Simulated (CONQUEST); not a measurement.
Runs of CONQUEST 1.3 on MnAu. It takes space group Pm-3m (No. 221, cubic). Conventional cell: a = 3.208 Å, b = 3.208 Å, c = 3.208 Å, α = 90.00°, β = 90.00°, γ = 90.00°. Around Au (site symmetry m-3m) lie 8 Mn at 2.78 Å. Mn (site symmetry m-3m) is surrounded by 8 Au at 2.78 Å. The cell comes from a database or a generator and needn't be the stable form of this composition.

```csv
level,potentials or basis,cell,gap on the mesh (eV),pressure (GPa),moment (μB),largest force (eV/Å)
PBE,"PseudoDojo NC PBE, DZP, grid cutoff 150 Ha","atoms moved at random, drawn with an rms of 0.05 Å",none,2.7,4.13,0.42
PBEsol,"PseudoDojo NC PBEsol, DZP, grid cutoff 150 Ha","atoms moved at random, drawn with an rms of 0.05 Å",none,-4.0,4.11,0.39
PBEsol,"PseudoDojo NC PBEsol, DZP, grid cutoff 150 Ha",as given,none,(a),4.11,-
PBE,"PseudoDojo NC PBE, DZP, grid cutoff 150 Ha",as given,none,2.3,4.13,-
```

Alike in all rows: task single point; spin collinear, ferromagnetic start; k mesh 8 × 8 × 8; smearing fermi-dirac 0.05 eV.

**Question.** Estimate the missing entries.

**Answer.** (a) -4.6.

Caveats: moments can come out somewhat high in this basis; the basis of atomic orbitals isn't converged, which shifts pressures, moduli and gaps.

A k mesh can miss the band edges, and the runs leave out spin-orbit coupling on Au.

A gap of «none» marks a metal or a gap under the smearing width.

Wall time of the runs: PBEsol single point (2 runs), 2.3 to 2.4 min each on one thread of Intel Xeon 6975P-C (Granite Rapids); PBE single point (2 runs), 2.5 to 2.8 min each on one thread of AMD EPYC 9B14 (Zen 4). Launch command: `OMP_NUM_THREADS=1 Conquest`. The times give a sense of scale, and aren't a controlled comparison. The hosts were shared, so the times are rough.
